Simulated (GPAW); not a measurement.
Runs of GPAW 26.7.0 on LiO. The structure is tetragonal, space group P4/mmm (No. 123). Conventional cell: a = 2.672 Å, b = 2.672 Å, c = 2.132 Å, α = 90.00°, β = 90.00°, γ = 90.00°. O (site symmetry 4/mmm) has 2 O at 2.13 Å and 8 Li at 2.17 Å as nearest neighbours. Li (site symmetry 4/mmm) is surrounded by 2 Li at 2.13 Å and 8 O at 2.17 Å. The cell comes from a database or a generator and needn't be the stable form of this composition.

```csv
level,potentials or basis,eigensolver,pressure (GPa)
LDA,"the program's PAW data sets (release 1.2.1) made for this functional, pw",-,-8.7
RPBE,"the program's PAW data sets (release 1.2.1) made for this functional, pw",-,(a)
BLYP,"PAW data sets generated in the run's folder for this functional, pw",davidson,0.7
revPBE,"the program's PAW data sets (release 1.2.1) made for this functional, pw",-,(b)
PBEsol,"PAW data sets generated in the run's folder for this functional, pw",-,-5.4
r2SCAN,"GPAW PAW data sets (gpaw-data 1.2.1), pw",-,-3.8
```

Alike in all rows: task band structure; no spin polarisation; cell as given; k mesh 10 × 10 × 12; cutoff (eV) 800; smearing fermi-dirac 0.05 eV.

Problem. Estimate the missing entries.

Solution. (a) 4.2; (b) 3.8.

Caveats: an odd number of electrons without spin polarisation forces a metal; a magnetic or distorted state may lie lower; the PAW data sets were made with another functional, which shifts forces and pressure a little (some runs).

Runs at the PBE level aren't shown here.

Wall-clock times with 2 atoms in the input: BLYP band structure, 14 s; LDA band structure, 14 s; revPBE band structure, 15 s; RPBE band structure, 16 s; PBEsol band structure, 16 s; r2SCAN band structure, 40 s. They ran on one thread of Intel Xeon 6975P-C (Granite Rapids). The times give a sense of scale, and aren't a controlled comparison. The hosts were shared with other jobs.
